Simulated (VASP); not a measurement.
Wanted: the native input for a VASP 6.6.1 run.

- Task: single point
- Functional: PBE
- Potentials or basis: VASP PAW PBE potentials, release 64 (Pd, Li_sv)
- Cutoff: 520 eV
- k mesh: 11 × 11 × 7
- Occupations: gaussian, width 0.05 eV
- Spin: no spin polarisation
- Further INCAR settings: ALGO = Fast; EDIFF = 1e-06

The structure of LiPd lies in POSCAR:

```
LiPd
1.0
    2.7673000000      0.0000000000      0.0000000000
   -1.3836500000      2.3965520999      0.0000000000
    0.0000000000      0.0000000000      4.1306000000
Pd Li
1 1
Direct
    0.3333333333      0.6666666667      0.5000000000
    0.0000000000      0.0000000000      0.0000000000
```

The input as run:

INCAR

```
SYSTEM = LiPd
ALGO = Fast
EDIFF = 1E-6
ENCUT = 520
GGA = PE
ISIF = 2
ISMEAR = 0
LASPH = .TRUE.
LCHARG = .FALSE.
LREAL = .FALSE.
LWAVE = .FALSE.
NELM = 100
PREC = Accurate
SIGMA = 0.05
```

KPOINTS

```
k-points
0
G
  11 11 7
  0 0 0
```

Potentials or basis: VASP PAW PBE potentials, release 64 (Pd, Li_sv).

Command:

```bash
$ cat potpaw_PBE.64/Pd/POTCAR potpaw_PBE.64/Li_sv/POTCAR > POTCAR
$ mpirun -np 1 vasp_std > vasp.out
```

It gave:

```yaml
Band_gap_on_the_k_mesh: none (metal or under the smearing width)
```

Run time: 17 s on 1 thread of Intel(R) Xeon(R) Platinum 8259CL CPU @ 2.50GHz (Skylake/Cascade Lake), on a shared host, peak memory 0.16 GiB.
